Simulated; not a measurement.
## How much do the gradients of RbB2P2HO9 depend on the method?

Cell: a Materials Project structure (computed, not necessarily an observed phase), its atoms then relaxed with PBE in this cell.

Space group P2_1/c (No. 14); a = 6.8636, b = 12.3075, c = 8.9474 Å, β = 97.61°.

```
site  Wyckoff  site symmetry       x       y       z
  Rb       4e              1  0.7312  0.3836  0.1868
  B5       4e              1  0.9354  0.6384  0.3598
  B7       4e              1  0.6186  0.6354  0.4657
   H       4e              1  0.7742  0.9749  0.4108
 P17       4e              1  0.8742  0.7092  0.0582
 P19       4e              1  0.7067  0.0369  0.1780
 O25       4e              1  0.9881  0.2039  0.0042
 O27       4e              1  0.9252  0.0464  0.1546
 O28       4e              1  0.9407  0.7172  0.2314
 O30       4e              1  0.8967  0.9042  0.4999
 O33       4e              1  0.7465  0.5932  0.3681
 O34       4e              1  0.6575  0.7502  0.0132
 O35       4e              1  0.6820  0.0345  0.3486
 O36       4e              1  0.6215  0.9281  0.1124
 O38       4e              1  0.5920  0.1366  0.1059
```

One atom of each set is listed.

First run. Computed with an electronic-structure code: DFT, PBE, plane waves and PAW, scalar-relativistic, 420 eV cutoff, Γ-centred 3×2×3 k-points, Fermi–Dirac smearing 0.02 eV.

| site | V_zz (10²¹ V/m²) | η |
| --- | --- | --- |
| Rb | -2.06 | 0.65 |
| B5 | -0.81 | 0.36 |
| B7 | -0.81 | 0.53 |
| H | 1.32 | 0.21 |
| P17 | -3.30 | 0.68 |
| P19 | -1.25 | 0.78 |
| O25 | 11.05 | 0.63 |
| O28 | 12.05 | 0.33 |
| O30 | 9.07 | 0.20 |
| O33 | 10.60 | 0.65 |
| O34 | 11.12 | 0.62 |
| O35 | 10.45 | 0.79 |
| O36 | 12.19 | 0.24 |
| O38 | 11.63 | 0.56 |

Second run. The same atoms and settings, except that the functional is r2SCAN and the cutoff is 500 eV.

Task: Given the first result, estimate the second.

Result: 

| site | V_zz | η | change of V_zz |
| --- | --- | --- | --- |
| Rb | -2.08 | 0.65 | -0.02 |
| B5 | -0.83 | 0.35 | -0.02 |
| B7 | -0.84 | 0.53 | -0.03 |
| H | 1.21 | 0.24 | -0.11 |
| P17 | -3.46 | 0.67 | -0.16 |
| P19 | -1.20 | 0.81 | +0.05 |
| O25 | 11.17 | 0.64 | +0.12 |
| O28 | 12.13 | 0.32 | +0.08 |
| O30 | 9.19 | 0.18 | +0.12 |
| O33 | 10.63 | 0.66 | +0.03 |
| O34 | 11.23 | 0.62 | +0.11 |
| O35 | 10.63 | 0.80 | +0.18 |
| O36 | 12.27 | 0.23 | +0.08 |
| O38 | 11.74 | 0.56 | +0.11 |

The largest change of V_zz is on O35, from 10.45 to 10.63. In per cent, |V_zz| changes by +1 on Rb, +2 to +4 on B, -9 on H, -3 to +5 on P, 0 to +2 on O (all sites that start above 0.5). The table leaves out 1 of the 15 sites, with |V_zz| up to 12.63; their tensors move by 0.15 at most along any direction. The statements above cover all sites.

Without spin–orbit coupling (the program notes it for Rb) the gradients can shift by some per cent, and by up to a factor of two, as the program warns.
For the second run: The largest force is 0.6 eV/Å, so the atoms aren't at the calculated equilibrium and relaxing them would move these values.

Time and hardware: of two timed runs behind this (inputs of 60 atoms), the shorter took 98 s of wall time and the longer 3.3 min, on 4 threads of Arm Neoverse V2. Launch command: `dft run input.yaml --threads 4 --pin off --max-ram 8192MiB --backend cpu --events-out ev --progress --plain --runs-dir out`. The hosts were shared, and the program was a development build.
